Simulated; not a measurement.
# Tb on a Sr site in SrClF: two starts of the same cell (charge +2)

Level of theory: PBEsol+U (Tb 6 eV), collinear spin, scalar-relativistic; plane waves to 420 eV (PAW set soft_2), k-mesh 2×2×2.

The host crystal:

```
Sr Cl F
1.0
     4.08520    0.00000    0.00000
     0.00000    4.08520    0.00000
     0.00000    0.00000    6.91327
Sr Cl F
2 2 2
Direct
  0.00000 0.50000 0.79868
  0.50000 0.00000 0.20132
  0.50000 0.00000 0.64362
  0.00000 0.50000 0.35638
  0.50000 0.50000 0.00000
  0.00000 0.00000 0.00000
```

The dopant sits at (0.000, 0.500, 0.799) in fractions of that cell, in a supercell of 24 atoms (matrix rows [[0,2,0],[-2,0,0],[1,-1,1]]). It takes 1 of 8 such atoms, so the crystal is heavily doped. The two runs start Tb with different moments and its neighbours at different distances; the second goes on from the first run's relaxed cell, so that only the moment is tested anew.

```tsv
start	starting moment on Tb (μB)	final moment along the start's (μB)	moment of the cell (μB)	4f electrons (Löwdin, with covalent weight)	nearest neighbours (Å)	gap on the mesh (eV)	carrier in a band of the host
first (2.29 Å to the neighbours)	7	5.89	5.00	8.1	4 F at 2.27	0.00	yes
second (2.27 Å to the neighbours)	6	5.89	5.00	8.1	4 F at 2.27	0.00	yes
```

Task: Which start ends lower?

Result: The second start, by 0.37 eV for the cell. Both end with about the same moment, so they differ in the filling of the shell or in the atoms' places. A self-consistent run keeps the valence or shell filling that it falls into, so several starts are needed, and a third could lie lower still.

Caveats: a carrier lies in a band of the host or at its edge, so the energy may hold band filling; bands were filled unevenly over the k points at some point of the run; open f or d shells may hold a state above the lowest; state may not be the lowest; the supercell is small; a third start could end elsewhere; a known weakness of the program can leave open 4f or 5f shells on a higher state.

Time and hardware: 8 of the runs behind this took 3 to 96 s of wall time each (median 21 s), on 8 threads of Arm Neoverse V1. Among them: PBEsol single point (24 atoms), 3 s; PBEsol cell relaxation (6 atoms), 7.2 s; PBEsol phonon run, 23 s; PBEsol+U relaxation (4 runs, 24 atoms), 19 to 96 s each. Launch command: `dft run input.yaml --threads 8 --pin off --max-ram 14336MiB --backend cpu --events-out ev --progress --plain --runs-dir out`. The times give a sense of scale, and aren't a controlled comparison. The machines were shared with other jobs. The program was a development build.
